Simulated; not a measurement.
# CuCl: relaxation of cell and atoms with revPBE+D4

Crystal: CuCl.

```
Cu Cl
1.0
     3.91000    0.00000    0.00000
    -1.95500    3.38616    0.00000
     0.00000    0.00000    6.42000
Cu Cl
2 2
Cartesian
  1.9550 1.1287 3.2100
  0.0000 2.2574 0.0000
  1.9550 1.1287 5.6817
  0.0000 2.2574 2.4717
```

```
Program             : unnamed code
Task                : relaxation of cell and atoms
Functional          : revPBE
Dispersion          : D4
Potentials or basis : built-in PAW
Cutoff              : 420 eV (not typed: the program's choice for these potentials)
k mesh              : 8 × 8 × 4
Occupations         : fermi-dirac, width 0.05 eV
Spin                : no spin polarisation
```

* Relaxed volume: 18.90 Å³/atom
* Relaxed cell: a = 3.722 Å, b = 3.722 Å, c = 6.302 Å, α = 90.00°, β = 90.00°, γ = 120.00°
* Space group after relaxing (to 0.05 Å): P6_3mc (No. 186)
* Energy gained by relaxing: 39.5 meV/atom
* Ionic steps: 7
* Pressure after relaxing: 0.0 GPa
* Band gap on the k mesh: 0.78 eV, direct

The path:
```tsv
step	energy change (eV)	largest force (eV/Å)	volume (Å³)
1	0.0000	0.0491	85.00
2	-0.0942	0.0749	81.15
3	-0.1450	0.0166	74.16
4	-0.1594	0.0117	75.93
5	-0.1623	0.0065	75.60
6	-0.1625	0.0013	75.61
7	-0.1581	0.0016	75.61
```

Final structure:
```cif
data_structure
_symmetry_space_group_name_H-M 'P 1'
_symmetry_Int_Tables_number 1
_cell_length_a 3.7220
_cell_length_b 3.7220
_cell_length_c 6.3022
_cell_angle_alpha 90.000
_cell_angle_beta 90.000
_cell_angle_gamma 120.000
_cell_volume 75.61
loop_
_atom_site_label
_atom_site_type_symbol
_atom_site_fract_x
_atom_site_fract_y
_atom_site_fract_z
_atom_site_occupancy
Cu1 Cu 0.66667 0.33333 0.51206 1
Cu2 Cu 0.33333 0.66667 0.01206 1
Cl1 Cl 0.66667 0.33333 0.87294 1
Cl2 Cl 0.33333 0.66667 0.37294 1
```

Levels at points of the mesh, in eV from the valence-band top:
```csv
k point,band 24,band 25,band 26,band 27,band 28,band 29
"(0.00, 0.00, 0.00)",-0.02,0.00,0.00,0.78,3.16,6.54
"(0.00, 0.00, -0.50)",-0.36,-0.36,-0.36,2.54,2.54,6.00
"(0.00, -0.50, 0.00)",-1.20,-0.70,-0.49,3.57,4.22,4.69
"(0.00, -0.50, -0.50)",-0.96,-0.87,-0.87,3.38,3.38,5.51
```

Wall time 37 s on 2 threads of Intel(R) Xeon(R) Processor @ 2.70GHz (shared host), peak memory 0.41 GiB.

Caveat: the plane-wave basis is chosen anew once the cell has moved, so the energies of steps on either side of that aren't comparable; the volume moved by -11 % from the deposited cell, more than functionals usually miss; the PAW data sets come from PBE, with cores solved anew for the run's functional, which leaves a small shift of forces and pressure. Expect the measured gap to be larger: semilocal functionals such as revPBE lack the derivative discontinuity.
